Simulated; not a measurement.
HfIr3: do energies and stresses tell the same story?

The calculation used DFT PBEsol, scalar-relativistic, plane waves, PAW.

Plane waves to 420 eV, a k mesh through Γ of 12×12×12 on the computed 4-atom cell and Gaussian smearing (0.10 eV); no spin polarisation.

Relaxed cell: Pm-3m, a = 3.924 Å, b = 3.924 Å, c = 3.924 Å, α = 90.00°, β = 90.00°, γ = 90.00°, 4 atoms in the primitive cell. Whether it is the stable form of this composition wasn't checked.

Energies at zero smearing and pressures from the stress tensor, at volumes with shape and atoms relaxed:
```csv
V (Å³/atom),E − E(first) (meV/atom),P (GPa)
14.195,0.00,21.92
14.648,-44.65,10.02
15.101,-58.37,0.00
15.555,-46.04,-8.44
16.008,-11.78,-15.54
```

Problem. Check P = −dE/dV between neighbouring volumes, and get the bulk modulus from the pressures alone.

Solution. With 1 eV/Å³ = 160.2 GPa:
```json
{"middle V (Å³/atom)": "14.422", "−ΔE/ΔV (GPa)": "15.789", "mean P (GPa)": "15.970"}
{"middle V (Å³/atom)": "14.875", "−ΔE/ΔV (GPa)": "4.854", "mean P (GPa)": "5.009"}
{"middle V (Å³/atom)": "15.328", "−ΔE/ΔV (GPa)": "-4.361", "mean P (GPa)": "-4.224"}
{"middle V (Å³/atom)": "15.781", "−ΔE/ΔV (GPa)": "-12.114", "mean P (GPa)": "-11.993"}
```

The two differ by 0.18 GPa at most. The mean of two end pressures misses the average over a step by about ΔV² P″/12, up to 0.17 GPa here; with that taken off 0.02 GPa remains. Around V = 15.101 Å³/atom, the two neighbours give B = −V ΔP/ΔV = 15.101 × 18.47 / 0.906 = 307.8 GPa, against B0 = 306.3 GPa from the Birch–Murnaghan fit of the energies.

Spin–orbit coupling is left out, which can shift energies with elements as heavy as these.

Cost: 6 runs of about 2.4 core-minutes in all, on Arm Neoverse V2 (shared hosts).